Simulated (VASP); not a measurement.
A run of VASP 6.6.1:

File INCAR:

```
PREC = Accurate
ENCUT = 600
EDIFF = 1E-6
ISMEAR = -1
SIGMA = 0.05
LREAL = F
LASPH = T
NELM = 80
ALGO = Normal
ISIF = 3
LWAVE = F
LCHARG = F
METAGGA = SCAN
LMIXTAU = T
IBRION = 2
NSW = 60
EDIFFG = -0.005
```

Contents of KPOINTS:

```
Automatic mesh
0
Gamma
  3 3 5
```

Contents of POSCAR:

```
CaCl2
1.0
    6.4052384500      0.0000000000      0.0000000000
    0.0000000000      6.4052384500      0.0000000000
    0.0000000000      0.0000000000      4.1843254500
Ca Cl
2 4
Direct
    0.0000000000      0.0000000000      0.0000000000
    0.5000000000      0.5000000000      0.5000000000
    0.1967961300      0.8032038700      0.5000000000
    0.3032038700      0.3032038700      0.0000000000
    0.8032038700      0.1967961300      0.5000000000
    0.6967961300      0.6967961300      0.0000000000
```

Potentials or basis: VASP PAW PBE potentials, release 64 (Ca_sv, Cl).

Run with:

```sh
$ cat potpaw_PBE.64/Ca_sv/POTCAR potpaw_PBE.64/Cl/POTCAR > POTCAR
$ mpirun -np 1 vasp_std > vasp.out
```

Hardware: 1 thread of AMD EPYC 7R43 64-Core Processor (Zen 3) (shared host).

Problem. Estimate the wall time of this run.

Solution. Wall time 15 min on 1 thread of AMD EPYC 7R43 64-Core Processor (Zen 3), on a shared host, peak memory 0.34 GiB. Counts: scf iterations 50, k points 9, ion steps 4.
